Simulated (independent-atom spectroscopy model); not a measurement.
## Simulated characterisation of Na₃Bi

Density 3.72 g/cm³ (from a cell in the Crystallography Open Database); formula mass 278 g/mol; mass fractions Na 24.8 %, Bi 75.2 %.

**Electron mean free paths.** Computed with TPP-2M (inelastic) and free-atom Dirac partial waves (elastic, transport); the effective attenuation length for overlayers is L = λ(1 − 0.738 ω) with albedo ω = λ/(λ + λ_tr). The TPP-2M gap parameter is set to 0, which shortens the paths if the solid is an insulator. Both formulas are extrapolated above 2 keV.

TPP-2M valence count per formula unit: 8; free-electron plasmon energy 9.4 eV.

| energy (eV) | inelastic λ (nm) | elastic (nm) | transport (nm) | albedo | attenuation length (nm) |
| --- | --- | --- | --- | --- | --- |
| 100 | 0.673 | 0.609 | 1.51 | 0.308 | 0.520 |
| 170 | 0.897 | 0.756 | 2.68 | 0.251 | 0.731 |
| 200 | 0.990 | 0.807 | 3.19 | 0.237 | 0.817 |
| 300 | 1.29 | 1.04 | 4.61 | 0.219 | 1.08 |
| 2000 | 5.41 | 3.37 | 26.4 | 0.170 | 4.73 |
| 2680 | 6.87 | 4.05 | 38.0 | 0.153 | 6.09 |
| 5000 | 11.5 | 6.02 | 85.9 | 0.118 | 10.5 |
| 8000 | 17.1 | 8.20 | 167 | 0.093 | 15.9 |

**Photon attenuation.** Computed as the mass-weighted sum of elemental attenuation coefficients from the Elam tables.

```
hν (keV)  μ/ρ (cm²/g)  half-value layer (mm)  photo (%)  coherent (%)  incoherent (%)
    6.51        311.8                0.00598       98.2           1.8             0.0
      10        106.1                 0.0176       96.2           3.7             0.1
   59.54        4.069                  0.458       87.7           9.5             2.7
     113        3.209                  0.581       92.4           4.2             3.4
   122.1        2.648                  0.704       91.5           4.5             4.0
   140.5        1.875                  0.994       89.5           4.9             5.5
     150        1.599                   1.17       88.4           5.1             6.4
     356       0.2466                   7.56       60.3           6.9            32.8
     511       0.1410                   13.2       43.7           6.1            50.2
     512       0.1407                   13.2       43.6           6.1            50.3
```

**Core-loss edges.** Simulated for a thin specimen: atoms × partial cross section (first Born approximation, Dirac-Hartree-Slater continuum), single scattering, no white lines or giant resonances. Listed are K, p, d and f edges from 35 to 3200 eV; where a pair is split by more than 0.35 of the window only the lower edge is given, and overlap of windows is ignored.

Conditions: 200 keV beam, collection semi-angle 50 mrad, window 200 eV.

```tsv
edge (eV)	assignment	relative intensity	cross section (b)
93	Bi O2,3	100.0	57000
157	Bi N6,7	92.6	52700
440	Bi N4,5	10.9	6230
679	Bi N3	2.4	1380
1071	Na K	4.7	886
2580	Bi M5	0.83	473
3177	Bi M3	0.18	101
```

**Photoelectron survey.** Simulated survey. Each area is atoms × Dirac-Hartree-Slater cross section × dipole angular factor (unpolarised light) × TPP-2M mean free path, with flat transmission and tabulated elemental binding energies, so there are no chemical shifts. The TPP-2M gap parameter is set to 0, which shortens the paths if the solid is an insulator. Listed are full shells bound by more than 14 eV, with kinetic energy above 150 eV and area above 1 % of the strongest (a doublet is listed only if both partners pass the cuts on binding and kinetic energy, and then whole if its stronger partner passes 1 %); Auger lines and the 2s levels of N, O and F are left out, and shallow levels are bands in real solids.

Conditions: photon energy 1486.7 eV, 54.7° between source and analyser.

| binding energy (eV) | assignment | relative intensity |
| --- | --- | --- |
| 23.8 | Bi 5d5/2 | 13.8 |
| 26.9 | Bi 5d3/2 | 9.7 |
| 30.5 | Na 2p | 4.5 |
| 63.5 | Na 2s | 9.7 |
| 92.6 | Bi 5p3/2 | 10.7 |
| 119.0 | Bi 5p1/2 | 4.1 |
| 157.0 | Bi 4f7/2 | 100.0 |
| 159.3 | Bi 5s | 4.1 |
| 162.3 | Bi 4f5/2 | 78.3 |
| 440.1 | Bi 4d5/2 | 81.3 |
| 464.0 | Bi 4d3/2 | 54.2 |
| 678.8 | Bi 4p3/2 | 32.6 |
| 805.2 | Bi 4p1/2 | 9.2 |
| 939.0 | Bi 4s | 7.5 |
| 1070.8 | Na 1s | 78.9 |
